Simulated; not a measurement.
# MnAlGe (P4/nmm): further runs

Runs on MnAlGe. Level: PBEsol. Tasks: relaxation of cell and atoms.

Everything below comes from runs of the program. Logs are shortened: lines on timing, memory, paths and dates and some standing lists are left out, and cuts for length are marked.

## 1. Starting point

It takes space group P4/nmm (No. 129, tetragonal). Conventional cell: a = 3.914 Å, b = 3.914 Å, c = 5.933 Å, α = 90.00°, β = 90.00°, γ = 90.00°. Around Ge (site symmetry 4mm) lie 4 Mn at 2.57 Å and 5 Al at 2.65 to 2.77 Å. Mn (site symmetry -4m2) is surrounded by 4 Al at 2.54 Å and 4 Ge at 2.57 Å and 4 Mn at 2.77 Å. Around Al (site symmetry 4mm) lie 4 Mn at 2.54 Å and 5 Ge at 2.65 to 2.77 Å.

## 2. Relaxation of cell and atoms, PBEsol, collinear spin, ferromagnetic start

input.yaml

```yaml
crystal:
  lattice:
    - [3.914, 0.0, 0.0]
    - [0.0, 3.914, 0.0]
    - [0.0, 0.0, 5.933]
  atoms:
    - { symbol: Ge, position: [0.0, 0.5, 0.72] }
    - { symbol: Ge, position: [0.5, 0.0, 0.28] }
    - { symbol: Mn, position: [0.5, 0.5, 0.0], spin: 4.0 }
    - { symbol: Mn, position: [0.0, 0.0, 0.0], spin: 4.0 }
    - { symbol: Al, position: [0.0, 0.5, 0.273] }
    - { symbol: Al, position: [0.5, 0.0, 0.727] }
hamiltonian:
  xc: pbesol
  pseudopotentials: { kind: paw }
magnetization:
  spin_polarized: true
kpoints:
  mp_grid: { grid: [7, 7, 5] }
scf:
  occupations: { method: fermi_dirac, width: 0.05 }
output:
  forces: true
  stress: true
  eigenvalues: true
  write_density: true
  write_potential: true
  elf: true
  volumetric_format: npy
relax:
  f_tol: 0.01
  max_steps: 40
  cell: { stress_tol: 0.05 }
```

Potentials or basis: built-in PAW.

Run with:

```sh
$ dft run input.yaml --threads 2 --pin off --max-ram 5632MiB --backend cpu --events-out ev --progress --plain --runs-dir out
```

The program printed:

```text
Warning: RAYON_NUM_THREADS=2 ignored (pool sized by the plan → 2); use --threads N
Engine: dft, x86_64-unknown-linux-gnu
Pseudopotentials: kind: paw
Pseudopotential: Ge, paw, valence charge 14, recommended cutoff 420 eV (normal), Ge.paw
Pseudopotential: Mn, paw, valence charge 15, recommended cutoff 420 eV (normal), Mn.paw
Pseudopotential: Al, paw, valence charge 3, recommended cutoff 420 eV (normal), Al.paw
Functional definition: PBEsol
  exchange = pbesol_x
  correlation = pbesol_c
Crystal: 6 atoms, lattice volume = 90.890 Å³
Basis set: ecut = 420 eV, 1787 PW (Γ), exchange–correlation on 54×54×80 points (8 copies of the dense FFT grid, shifted against one another)
Bands: 44, of which v1, the nominal top of the filled ones, is band 32 counted from 1 (31 counted from 0)
Symmetry: 16 space group operations
Space group: P4/nmm (ITA 129), of the structure as read, at distance tolerance 4.5e-5 Å
Magnetic group: BNS 129.411 (UNI 1071), of the structure as read, at distance tolerance 4.5e-5 Å
k-points: 30 of 245
Non-local potential: Ge, projectors of the file, l = 0: 2, l = 1: 2, l = 2: 3, l = 3: 1
Non-local potential: Mn, projectors of the file, l = 0: 3, l = 1: 2, l = 2: 3, l = 3: 1
Non-local potential: Al, projectors of the file, l = 0: 2, l = 1: 2, l = 2: 1
PAW form: soft (Blöchl's): semilocal exchange-correlation on the pseudo side does not see the compensation charge
PAW frozen core: Ge, regenerated for the run's functional, and the local potential with it (the file was generated under x = pbe(κ = 0.804, μ = 0.2195149727645171), c = pbe(β = 0.06672455060314922))
PAW frozen core: Mn, regenerated for the run's functional, and the local potential with it (the file was generated under x = pbe(κ = 0.804, μ = 0.2195149727645171), c = pbe(β = 0.06672455060314922))
PAW frozen core: Al, regenerated for the run's functional, and the local potential with it (the file was generated under x = pbe(κ = 0.804, μ = 0.2195149727645171), c = pbe(β = 0.06672455060314922))
PAW one-centre angular grid: Ge, 590 points (default); XC on 64 Gauss nodes
PAW one-centre angular grid: Mn, 590 points (default); XC on 64 Gauss nodes
PAW one-centre angular grid: Al, 110 points (default); XC on 64 Gauss nodes
Initial density: superposition of atomic densities (chi_scale 0.1, normalization cell)
Starting moments: Σ|m| = 8 μB on 2 of 6 sites
Initial wavefunctions: pseudopotential atomic-orbital guess
Functional: x = pbesol(κ = 0.804, μ = 0.12345679012345678), c = pbesol(β = 0.046)
SCF iter   1: F=—  HF=-17292.162475 eV  |F-HF|=—  |Δ(HF+E_count)|=         —  Δρ=4.52e-2 (↑4.52e-2 ↓2.91e-2)  dr2=2.40e0  dr2_m=8.47e-1  M=6.040 μB ∫|m|=6.858 μB  β_m=0.30  ethr=3.10e-3  ⟨swp⟩=6.9  Hψ=10227  notcnv=0  defer=5
Mixer restart at iter 1: flushing history
preconditioner: auto → Kerker (q_TF=auto, 2.573 Å⁻¹)  [metal: Δε(μ)=0.009 eV  Ē_g=16.138 eV  σ=0.050 eV  W_gap=0.04  n_scr=28 (ndim 8)  ℏωp=27.0 eV  f_vac=0.000  D(μ)=4.08/eV (n_scr^D=36)]
spin=Collinear: Kerker preconditioning applied to the charge; magnetization (m = ρ↑ − ρ↓) channel mixes plain (no charge-response kernel on spin).
SCF iter   2: F=—  HF=-17292.433616 eV  |F-HF|=—  |Δ(HF+E_count)|=   2.71e-1  Δρ=3.14e-2 (↑2.56e-2 ↓3.14e-2)  dr2=2.31e0  dr2_m=5.15e-1  M=5.797 μB ∫|m|=6.722 μB  β_m=0.62  ethr=3.10e-3  ⟨swp⟩=2.0  Hψ=3560  notcnv=0  defer=241
SCF iter   3: F=—  HF=-17293.893255 eV  |F-HF|=—  |Δ(HF+E_count)|=    1.46e0  Δρ=3.07e-2 (↑1.51e-2 ↓3.07e-2)  dr2=2.25e0  dr2_m=3.58e-1  M=5.307 μB ∫|m|=6.308 μB  β_m=0.24  ethr=3.10e-3  ⟨swp⟩=2.1  Hψ=3094  notcnv=0  defer=248
SCF iter   4: F=—  HF=-17294.549583 eV  |F-HF|=—  |Δ(HF+E_count)|=   6.56e-1  Δρ=2.38e-2 (↑2.38e-2 ↓1.76e-2)  dr2=6.90e-1  dr2_m=3.11e-1  M=4.809 μB ∫|m|=5.741 μB  β_m=0.66  ethr=3.10e-3  ⟨swp⟩=2.3  Hψ=3482  notcnv=0  defer=247
SCF iter   5: F=—  HF=-17294.542202 eV  |F-HF|=—  |Δ(HF+E_count)|=   7.38e-3  Δρ=1.67e-2 (↑1.67e-2 ↓3.33e-3)  dr2=2.85e-1  dr2_m=5.10e-2  M=3.819 μB ∫|m|=4.481 μB  β_m=0.84  ethr=1.08e-3  ⟨swp⟩=3.1  Hψ=4406  notcnv=0  defer=213
SCF iter   6: F=—  HF=-17294.804842 eV  |F-HF|=—  |Δ(HF+E_count)|=         —  Δρ=1.86e-2 (↑1.86e-2 ↓4.62e-3)  dr2=2.39e-1  dr2_m=1.06e-1  M=3.497 μB ∫|m|=4.033 μB  β_m=0.84  ethr=4.45e-4  ⟨swp⟩=2.1  Hψ=3544  notcnv=0  defer=220
Mixer restart at iter 6: flushing history
SCF iter   7: F=—  HF=-17294.829348 eV  |F-HF|=—  |Δ(HF+E_count)|=   2.45e-2  Δρ=8.20e-3 (↑8.20e-3 ↓7.66e-3)  dr2=1.33e-1  dr2_m=3.84e-4  M=3.533 μB ∫|m|=4.063 μB  β_m=0.72  ethr=3.73e-4  ⟨swp⟩=3.1  Hψ=5552  notcnv=0  defer=190
SCF iter   8: F=—  HF=-17294.797176 eV  |F-HF|=—  |Δ(HF+E_count)|=   3.22e-2  Δρ=6.63e-3 (↑6.63e-3 ↓1.29e-3)  dr2=3.65e-2  dr2_m=1.20e-2  M=3.464 μB ∫|m|=3.966 μB  β_m=0.74  ethr=2.08e-4  ⟨swp⟩=3.0  Hψ=5564  notcnv=0  defer=179
SCF iter   9: F=—  HF=-17294.790079 eV  |F-HF|=—  |Δ(HF+E_count)|=   7.10e-3  Δρ=1.47e-3 (↑1.47e-3 ↓1.39e-3)  dr2=3.34e-4  dr2_m=1.63e-3  M=3.455 μB ∫|m|=3.947 μB  β_m=0.73  ethr=5.71e-5  ⟨swp⟩=2.0  Hψ=3709  notcnv=0  defer=179
SCF iter  10: F=—  HF=-17294.789865 eV  |F-HF|=—  |Δ(HF+E_count)|=   2.14e-4  Δρ=8.13e-4 (↑2.21e-4 ↓8.13e-4)  dr2=1.18e-3  dr2_m=8.06e-5  M=3.450 μB ∫|m|=3.935 μB  β_m=0.86  ethr=5.22e-7  ⟨swp⟩=2.0  Hψ=4427  notcnv=0  defer=179
SCF iter  11: F=—  HF=-17294.789907 eV  |F-HF|=—  |Δ(HF+E_count)|=   4.19e-5  Δρ=2.57e-4 (↑2.01e-4 ↓2.57e-4)  dr2=2.75e-4  dr2_m=1.09e-6  M=3.449 μB ∫|m|=3.930 μB  β_m=0.75  ethr=5.22e-7  ⟨swp⟩=2.0  Hψ=4075  notcnv=0  defer=179
[... 86 lines left out ...]
SCF converged after 9 iterations
Magnetization: 3.4163 μB (33.7082 up, 30.2918 down)
Absolute magnetization: 3.8098 μB (∫|ρ↑−ρ↓|, with the PAW one-centre terms)
Spin contamination: 0.0962 ħ² per cell (⟨S²⟩ above its minimum at these occupations)
Per-site moments (μB) at R_I (Å): [(-0.04179034297434096, 1.0294817747992533), (-0.04179034297434088, 1.029481774799253), (1.6974967694784069, 1.029481774799253), (1.6974967694784076, 1.029481774799253), (-0.015495729998390996, 1.0405150756177104), (-0.015495729998391015, 1.0405150756177106)]
Free energy (F): -17294.975431 eV
Harris-Foulkes:  -17294.975431 eV  (|F-HF|=2.18e-11)
Internal energy: -17294.949246 eV  (E = F + TS)
E sigma→0 (E₀):  -17294.962339 eV
Entropy (-TS):   -0.026185 eV (-4.364 meV/atom)
Fermi energy:    13.070601 eV
--- Per-component energies (eV) ---
  E_band       = -654.599496
  E_kinetic    = 894.325860
  E_local      = -10062.770905  (includes V_loc(G=0)·N_el)
  E_nonlocal   = 1347.544485
  E_hartree    = 4443.562814
  E_xc         = -461.008033
  E_vxc        = -486.684240  (∫ρ·V_xc dr)
  E_paw        = -7410.955989  (= ΣΔE_a)
  E_vpaw       = -1234.141192  (= ΣTr[D̂ρ^β])
  E_aug_tail   = 0.000500  (compensation charges beyond the density's cutoff)
  E_ewald      = -6047.861429
  E_core_change = 2.213451  (= ΣΔE_core)
  E_smearing   = -0.026185  (= −TS)
  E_closure    = 0.000000  (closes the sum)
  Σ components = -17294.975431   (vs F -17294.975431, Δ=0.00e0)
--- Forces (eV/Å), atoms counted from 1 ---
  atom   1  Ge     0.00000000     0.00000000     0.00179118
  atom   2  Ge     0.00000000     0.00000000    -0.00179118
  atom   3  Mn     0.00000000     0.00000000     0.00000000
  atom   4  Mn     0.00000000     0.00000000     0.00000000
  atom   5  Al     0.00000000     0.00000000    -0.00065490
  atom   6  Al     0.00000000     0.00000000     0.00065490
  max |Σ_I F_I| component: 0.00e0 eV/Å
--- Stress (GPa, compression-positive) ---
       -0.022840       0.000000       0.000000
        0.000000      -0.022840       0.000000
        0.000000       0.000000      -0.008091
  P = ⅓ Tr σ = -0.0179 GPa (-0.179 kbar)
--- Band table (eV; the first three rows and the last of 60) ---
  k-point 0 ↑: bands = ["-66.6694", "-66.6363", "-35.6711", "-35.6711", "-35.5245", "-35.5245", "-35.4945", "-35.4581", "-11.4444", "-11.4375", "-11.4365", "-11.4316", "-11.4018", "-11.4018", "-11.3950", "-11.3950", "-11.3932", "-11.3870", "0.6246", "3.5806", "6.3248", "7.6668", "9.1606", "9.1606", "10.1068", "10.3253", "10.3253", "11.2606", "11.3440", "11.5720", "11.7717", "11.7717", "12.3592", "13.6219", "14.1267", "16.0059", "16.0059", "16.3156", "17.0892", "17.2048", "17.2048", "17.2074", "18.5985", "20.0512"]
  k-point 1 ↑: bands = ["-66.6694", "-66.6363", "-35.6711", "-35.6711", "-35.5245", "-35.5245", "-35.4945", "-35.4581", "-11.4437", "-11.4381", "-11.4361", "-11.4320", "-11.4019", "-11.4019", "-11.3949", "-11.3949", "-11.3928", "-11.3872", "0.7933", "3.0145", "6.8253", "7.9192", "9.0111", "9.0111", "10.1077", "10.6455", "10.6455", "11.1085", "11.2788", "11.4060", "11.7796", "11.7796", "12.3592", "13.6219", "14.7384", "14.9442", "14.9442", "15.7848", "16.5117", "17.4690", "18.0055", "18.5036", "18.5036", "20.2824"]
  k-point 2 ↑: bands = ["-66.6694", "-66.6363", "-35.6711", "-35.6711", "-35.5245", "-35.5245", "-35.4945", "-35.4581", "-11.4421", "-11.4398", "-11.4351", "-11.4329", "-11.4021", "-11.4021", "-11.3948", "-11.3948", "-11.3922", "-11.3876", "1.2890", "2.0747", "7.2572", "8.6593", "8.8417", "8.8417", "10.1092", "10.7240", "11.0155", "11.1623", "11.1623", "11.5164", "11.8330", "11.8330", "12.3590", "13.6219", "13.8842", "13.8842", "15.2403", "15.2412", "15.7454", "17.6824", "17.7595", "20.2361", "20.2361", "20.9548"]
  k-point 29 ↓: bands = ["-64.8048", "-64.8030", "-33.8654", "-33.8576", "-33.7110", "-33.7091", "-33.6781", "-33.6701", "-11.4563", "-11.4562", "-11.4352", "-11.4351", "-11.4118", "-11.4115", "-11.4058", "-11.4054", "-11.3935", "-11.3934", "3.8804", "4.0336", "6.8833", "7.2734", "7.4878", "8.3248", "8.5348", "9.0333", "10.8238", "10.9049", "11.6617", "11.7740", "13.2065", "13.3491", "13.7611", "13.8283", "15.0084", "15.0615", "15.7984", "16.1514", "17.2956", "17.5718", "18.7867", "19.1452", "20.8839", "21.3019"]
--- Relaxed structure (5 steps of the walk, 5 accepted, 1 SCFs on fresh bases) ---
  F+E_penalty+E_count = -17294.97543139 eV   max|allowed force component| = 1.791e-3 eV/Å   (the final SCF, on the basis selected at the relaxed cell)
  cell:  # Å, volume = 86.2521 Å³
    - [3.852024720542831, -1.0478585482414e-34, 0.0]
    - [-1.0478585482414e-34, 3.852024720542831, 0.0]
    - [0.0, 0.0, 5.8128835862163335]
  atoms:
    - { symbol: Ge, position: [-1.7440003395337173e-34, 0.5, 0.726959054242118] }
    - { symbol: Ge, position: [0.5, 4.21263858649309e-35, 0.2730409457578816] }
    - { symbol: Mn, position: [0.5, 0.5, -2.923855513191989e-19] }
    - { symbol: Mn, position: [2.1348306874821256e-34, -8.617488819518183e-36, -2.923855513191989e-19] }
    - { symbol: Al, position: [1.1007320291399434e-34, 0.5, 0.293015942882105] }
    - { symbol: Al, position: [0.5, -8.617488819518183e-36, 0.7069840571178949] }
```

It took 29 s on 2 threads of AMD EPYC 9R45 (Zen 5), shared host; peak memory 0.61 GiB.

What came out:

```yaml
Free_energy: -17294.9754 eV
Relaxed_volume: 14.38 Å³/atom
Relaxed_cell: a = 3.852 Å, b = 3.852 Å, c = 5.813 Å, α = 90.00°, β = 90.00°, γ = 90.00°
Space_group_after_relaxing_to_0.05_Å: P4/nmm (No. 129)
Energy_gained_by_relaxing: 30.9 meV/atom
Ionic_steps: 6
Pressure_after_relaxing: 0.0 GPa
Band_gap_on_the_k_mesh: none (metal or under the smearing width)
Net_moment: 3.42 μB per cell
Absolute_moment: 3.81 μB per cell
Site_moments: Ge -0.04; Mn +1.70; Al -0.02 μB
```

The path:
| step | energy change (eV) | largest force (eV/Å) | volume (Å³) |
| --- | --- | --- | --- |
| 1 | 0.0000 | 0.7586 | 90.89 |
| 2 | -0.1545 | 0.5468 | 85.46 |
| 3 | -0.1851 | 0.1026 | 86.15 |
| 4 | -0.1867 | 0.0061 | 86.21 |
| 5 | -0.1867 | 0.0018 | 86.25 |
| 6 | -0.1856 | 0.0018 | 86.25 |

Final structure:
```yaml
crystal:
  lattice:
    - [3.85202, 0.00000, 0.00000]
    - [0.00000, 3.85202, 0.00000]
    - [0.00000, 0.00000, 5.81288]
  atoms:
    - { symbol: Ge, position: [0.00000, 0.50000, 0.72696] }
    - { symbol: Ge, position: [0.50000, 0.00000, 0.27304] }
    - { symbol: Mn, position: [0.50000, 0.50000, 0.00000] }
    - { symbol: Mn, position: [0.00000, 0.00000, 0.00000] }
    - { symbol: Al, position: [0.00000, 0.50000, 0.29302] }
    - { symbol: Al, position: [0.50000, 0.00000, 0.70698] }
```

Caveat: the plane-wave basis is chosen anew once the cell has moved, so the energies of steps on either side of that aren't comparable; the PAW data sets come from PBE, with cores solved anew for the run's functional, which leaves a small shift of forces and pressure.

## 3. Relaxation of cell and atoms, PBEsol, collinear spin, ferromagnetic start

input.yaml, as its differences from that of step 2:

```diff
@@ -14,3 +14,3 @@
   xc: pbesol
-  pseudopotentials: { kind: paw }
+  pseudopotentials: { kind: paw, source: jth, xc_functional: pbe }
 magnetization:
@@ -25,6 +25,2 @@
   eigenvalues: true
-  write_density: true
-  write_potential: true
-  elf: true
-  volumetric_format: npy
 relax:
```

Potentials or basis: JTH PAW.

Run with:

```sh
$ dft run input.yaml --threads 2 --pin off --max-ram 5632MiB --backend cpu --events-out ev --progress --plain --runs-dir out
```

It took 2.1 min on 2 threads of AMD EPYC 9R45 (Zen 5), shared host; peak memory 1.3 GiB.

The run converged. Its results:

```yaml
Free_energy: -17290.4233 eV
Relaxed_volume: 14.42 Å³/atom
Relaxed_cell: a = 3.854 Å, b = 3.854 Å, c = 5.822 Å, α = 90.00°, β = 90.00°, γ = 90.00°
Space_group_after_relaxing_to_0.05_Å: P4/nmm (No. 129)
Energy_gained_by_relaxing: 29.3 meV/atom
Ionic_steps: 6
Pressure_after_relaxing: 0.0 GPa
Band_gap_on_the_k_mesh: none (metal or under the smearing width)
Net_moment: 3.45 μB per cell
Absolute_moment: 3.86 μB per cell
Site_moments: Ge -0.04; Mn +1.72; Al -0.02 μB
```

The path:
| step | energy change (eV) | largest force (eV/Å) | volume (Å³) |
| --- | --- | --- | --- |
| 1 | 0.0000 | 0.7802 | 90.89 |
| 2 | -0.1453 | 0.5234 | 85.64 |
| 3 | -0.1747 | 0.0944 | 86.44 |
| 4 | -0.1763 | 0.0067 | 86.46 |
| 5 | -0.1763 | 0.0007 | 86.50 |
| 6 | -0.1756 | 0.0008 | 86.50 |

Final structure:
```
Ge Mn Al
1.0
     3.85443    0.00000    0.00000
     0.00000    3.85443    0.00000
     0.00000    0.00000    5.82221
Ge Mn Al
2 2 2
Direct
  0.00000 0.50000 0.72624
  0.50000 0.00000 0.27376
  0.50000 0.50000 0.00000
  0.00000 0.00000 0.00000
  0.00000 0.50000 0.29298
  0.50000 0.00000 0.70702
```

Levels at points of the mesh, in eV from the Fermi level:
Spin up:
```tsv
k point	band 32	band 33	band 34	band 35	band 36	band 37
(0.00, 0.00, 0.00)	-1.31	-0.73	0.52	1.02	2.89	2.89
```
Spin down:
```csv
k point,band 28,band 29,band 30,band 31,band 32,band 33
"(0.00, 0.00, 0.00)",-1.33,-0.84,-0.83,0.40,0.40,1.00
```

Caveat: the plane-wave basis is chosen anew once the cell has moved, so the energies of steps on either side of that aren't comparable.

(Part 1 of 2 ends here.)
